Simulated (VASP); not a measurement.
**TaCuN2 under changes of volume**

One of the cells (12.226 Å³/atom); the others are scaled copies at fixed shape and fractional positions:

```
Ta Cu N
1.0
     1.56145    0.90150    5.79028
    -1.56145    0.90150    5.79028
     0.00000   -1.80300    5.79028
Ta Cu N
1 1 2
Direct
  0.50000 0.50000 0.50000
  0.00000 0.00000 0.00000
  0.89444 0.89444 0.89444
  0.10556 0.10556 0.10556
```

- Program: VASP 6.6.1
- Functional: PBEsol
- Potentials or basis: VASP PAW PBE potentials, release 64 (Ta_pv, Cu, N)
- Cutoff: 520 eV
- k mesh: 8 × 8 × 8
- Occupations: gaussian, width 0.02 eV
- Spin: no spin polarisation

| volume (Å³/atom) | energy over the lowest point (meV/atom) | pressure (GPa) | gap on the mesh (eV) | largest force (eV/Å) |
| --- | --- | --- | --- | --- |
| 11.737 | ? | ? | ? | ? |
| 11.981 | 4.07 | 5.1 | 0.36 | 0.151 |
| 12.226 | 0.00 | 0.1 | 0.37 | 0.003 |
| 12.471 | 3.15 | -4.4 | 0.38 | 0.146 |
| 12.715 | 12.80 | -8.4 | 0.38 | 0.280 |

Task: What does the run at 11.737 Å³/atom give?

Result: Energy over the lowest point 16.16 meV/atom; pressure 10.6 GPa; gap on the mesh 0.35 eV; largest force 0.317 eV/Å.

Worked out: A Birch-Murnaghan fit of order 2 (a polynomial in V^(-2/3)) to the other rows has its minimum at 12.24 Å³/atom with B0 = V·E''(V) = 235 GPa at fixed shape and positions, which overstates the stiffness. It gives 16.07 meV/atom at 11.737 Å³/atom, against the run's 16.16, and -dE/dV = 10.7 GPa, against 10.6. A straight line through the other rows of the gap, of slope 0.354 eV per unit of ln V, extrapolates to 0.35 eV, against the run's 0.35.

Energies are extrapolated to zero smearing.

Caveats: the PAW data sets were made with another functional, which shifts forces and pressure a little; spin-orbit coupling is left out, which moves the levels of the heavy elements.

A mesh can miss the band edges.

Run times: 5 timed runs behind this (PBEsol equation of state; inputs of 4 atoms) took 2.4 to 2.8 min of wall time each (median 2.7 min), on 2 MPI ranks of Intel Xeon Platinum 8259CL (Skylake/Cascade Lake). Launch command: `mpirun -np 2 vasp_std > vasp.out`. The hosts were shared with other jobs.
